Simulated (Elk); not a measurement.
Band structure of KBr

```xyz
2
Lattice="4.0435 0.0000 0.0000 0.0000 4.0435 0.0000 0.0000 0.0000 4.0435" Properties=species:S:1:pos:R:3 pbc="T T T"
K     0.0000    0.0000    0.0000
Br    2.0217    2.0217    2.0217
```

Atoms are numbered in the order listed.

The conventional cell has a = 4.043 Å, b = 4.043 Å, c = 4.043 Å, α = 90.00°, β = 90.00°, γ = 90.00°. K (atom 1) is surrounded by 8 Br at 3.50 Å. Around Br (atom 2) lie 8 K at 3.50 Å.

The cell is the one relaxed in the Materials Project (mp-570891), not relaxed further here; entries there can be hypothetical.

These are results of DFT, TB-mBJ exchange potential with LDA correlation, all-electron APW+lo, Dirac cores, scalar-relativistic bands (Elk 11.2.3 with local patches), not measurements.

The runs use a Γ-centred 7×7×7 k mesh, Fermi–Dirac smearing of 0.0272 eV, R·Kmax = 8 on the mean sphere radius, lmax = 10, no spin polarisation; local orbitals for empty d or f shells were added to the species files; no run of a second program bears this one out, and levels, gaps and moments can depend on Elk's basis and start.

Points in fractions of the reciprocal vectors of this cell: Γ (0, 0, 0), X (0, 0.5, 0), M (0.5, 0.5, 0), R (0.5, 0.5, 0.5). The path joins them by straight lines in the order Γ–X–M–Γ–R–X–R–M; legs that retrace an earlier one aren't tabulated. Energies are in eV from the top of the valence band.

Task: List the levels at Γ between -20 and 10 eV.

Result: -12.44, -12.40 (×3), -0.21 (×3), 6.32, 7.58 (×2).

Task: List the levels at R between -20 and 10 eV.

Result: -12.47 (×3), -12.10, -1.17 (×3), 9.21 (×3).

Task: List the levels at X between -20 and 10 eV.

Result: -12.82, -12.39 (×2), -11.96, -1.52, -0.18 (×2), 8.49, 9.02, 9.67, 9.97.

Task: What is the band gap?

Result: 6.32 eV, indirect from M (0.5, 0.5, 0) to Γ.

Task: What is the character of the state at the top of the valence band on the path?

Result: Br p 74 % inside the spheres, with 26 % between them (or in higher l).

Task: What is the character of the state at the bottom of the conduction band on the path?

Result: Br s 11 %, K s 9 % inside the spheres, with 80 % between them (or in higher l).

A run of the Elk calculation behind this (2 atoms in its input) took 65 s (wall time) on one thread of Arm Neoverse N1. The command was `OMP_NUM_THREADS=1 elk`. The host was shared with other jobs.
